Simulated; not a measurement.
**Formation energy of Cs2O**

Level of theory: DFT, PBE, scalar-relativistic, no spin polarisation; plane waves to 420 eV with PAW datasets, 10×10×10 k-mesh, Gaussian smearing of 0.05 eV; PAW files: the program's generated set soft_2.

The chain of runs began from a cell as deposited in COD, expanded in volume. The relaxation kept the space group but changed the cell's proportions, one axis by 12 % at equal volume, so the results may not describe the measured structure. The database's entry of this formula in the relaxed cell's space group, R-3m, has axes of 4.256 × 4.256 × 18.990 Å and 33.10 Å³/atom (1963), the relaxed one 4.251 × 4.251 × 22.593 Å and 39.29.

It takes space group R-3m (No. 166, trigonal). Conventional cell: a = 4.251 Å, b = 4.251 Å, c = 22.593 Å, α = 90.00°, β = 90.00°, γ = 120.00°. Around Cs (site symmetry 3m) lie 3 O at 2.88 Å. O (site symmetry -3m) is surrounded by 6 Cs at 2.88 Å. (Neighbours are counted to 15 % beyond the shortest distance.)

The elements were computed in their standard states (gases as isolated molecules) with the same datasets, cutoff and functional. Absolute energies hang on the potentials; compare differences alone.

Energy of the relaxed cell (3 atoms, smearing extrapolated to zero): -11909.434 eV. Elements, in eV/atom: Cs -5670.759, O -564.968.

Q: What is the formation energy?

A: [-11909.434 − (2 × -5670.759 + 1 × -564.968)] / 3 = -0.98 eV/atom, or -95 kJ per mole of atoms.

The value is for 0 K, without zero-point energy and without any correction for the binding of gas molecules. Uncorrected semilocal values for oxides, chalcogenides and halides often miss by tenths of an eV an atom. A negative value shows stability against the elements alone, not against other compounds or structures.

Bader charges against formal ones: Cs +0.68 (+1), O −1.36 (−2). The cations give up 68 % of the formal charge; Bader charges stay under formal ones because the anions' density reaches into the cations' basins.

Formal charges Cs⁺, O²⁻ balance and leave closed shells on every ion, so a band insulator is expected, and the gap is 0.54 eV.

Kohn–Sham gaps of semilocal functionals lie under measured ones, often by a third or more. Spin–orbit coupling, which matters for such heavy elements, is left out.

The PBE single point behind this (3 atoms in its input) took 43 s (wall time) on 2 threads of Arm Neoverse V2, with a peak memory of 0.81 GiB. Command: `dft run input.yaml --threads 2 --pin off --max-ram 2662MiB --backend cpu --events-out ev --progress --plain --runs-dir out`. The host was shared, and the program was a development build.
